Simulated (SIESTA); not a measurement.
HfRu under changes of volume

One of the cells (17.234 Å³/atom); the others are scaled copies at fixed shape and fractional positions:

```
Hf Ru
1.0
     3.25441    0.00000    0.00000
     0.00000    3.25441    0.00000
     0.00000    0.00000    3.25441
Hf Ru
1 1
Direct
  0.00000 0.00000 0.00000
  0.50000 0.50000 0.50000
```

```yaml
Program: SIESTA 5.4.2
Functional: PBE
Potentials_or_basis: PseudoDojo 0.4 standard (PBE files)
Basis: DZP (energy shift 0.002 Ry)
Grid_cutoff: 800 Ry
Energy_shift: 0.002 Ry
k_mesh: 8 × 8 × 8
Occupations: fermi-dirac, width 0.05 eV
Spin: no spin polarisation
```

```tsv
volume (Å³/atom)	energy over the lowest point (meV/atom)	pressure (GPa)
15.882	?	?
16.220	37.56	13.1
16.558	15.20	8.1
17.234	0.00	-0.6
17.572	5.18	-4.2
17.910	17.74	-7.6
```

Question: What does the run at 15.882 Å³/atom give?

Answer: Energy over the lowest point 71.17 meV/atom; pressure 18.7 GPa.

Worked out: A Birch-Murnaghan fit of order 3 (a polynomial in V^(-2/3)) to the other rows has its minimum at 17.18 Å³/atom with B0 = V·E''(V) = 201 GPa and B' = 4.5. It gives 71.27 meV/atom at 15.882 Å³/atom, against the run's 71.17, and -dE/dV = 18.9 GPa, against 18.7.

Energies are extrapolated to zero smearing.

Caveats: semicore shells carry a single zeta, which can move pressures by several GPa and volumes by a few percent; the basis of atomic orbitals isn't converged, which shifts pressures, moduli and gaps.

Run times: 6 timed runs behind this (PBE single point; inputs of 2 atoms) took 2 to 2.7 min of wall time each (median 2.3 min), on one thread of Intel Xeon Platinum 8488C (Sapphire Rapids). Launch command of the longest: `siesta HfRu.fdf > HfRu.out 2>&1`. The hosts were shared with other jobs, which can slow a run.
